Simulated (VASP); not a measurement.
Set up this calculation in VASP 6.6.1, as the native input.

- Task: atomic charges
- Functional: PBEsol
- Potentials or basis: VASP PAW PBE potentials, release 64 (Te, Mg)
- Cutoff: 520 eV
- k mesh: 7 × 7 × 4
- Occupations: gaussian, width 0.02 eV
- Spin: no spin polarisation
- Further INCAR settings: ALGO = Fast; EDIFF = 1e-06

The structure of MgTe lies in POSCAR:

```
MgTe
1.0
    4.5200000000      0.0000000000      0.0000000000
   -2.2600000000      3.9144348251      0.0000000000
    0.0000000000      0.0000000000      7.3300000000
Te Mg
2 2
Direct
    0.6666666667      0.3333333333      0.8850000000
    0.3333333333      0.6666666667      0.3850000000
    0.6666666667      0.3333333333      0.5000000000
    0.3333333333      0.6666666667      0.0000000000
```

The input as run:

INCAR

```
PREC = Accurate
ENCUT = 520
EDIFF = 1E-6
ISMEAR = 0
SIGMA = 0.02
LREAL = False
LASPH = True
NELM = 80
ALGO = Fast
ISIF = 2
LWAVE = False
LCHARG = False
GGA = PS
LORBIT = 11
```

KPOINTS

```
regular mesh
0
Gamma
  7 7 4
```

Potentials or basis: VASP PAW PBE potentials, release 64 (Te, Mg).

Run with:

```console
$ cat potpaw_PBE.64/Te/POTCAR potpaw_PBE.64/Mg/POTCAR > POTCAR
$ mpirun -np 1 vasp_std > vasp.out
```

It gave:

- Pressure: 1.2 GPa
- Largest force: 0.227 eV/Å
- Band gap on the k mesh: 2.44 eV, direct
- Valence electrons inside the program's atomic spheres: Te 3.51; Mg 0.34

Caveat: the PAW data sets were made with another functional, which shifts forces and pressure a little; spin-orbit coupling is left out, which moves the levels of the heavy elements.

It took 28 s on 1 thread of Intel(R) Xeon(R) Platinum 8488C (Sapphire Rapids) (shared host), peak memory 0.25 GiB.
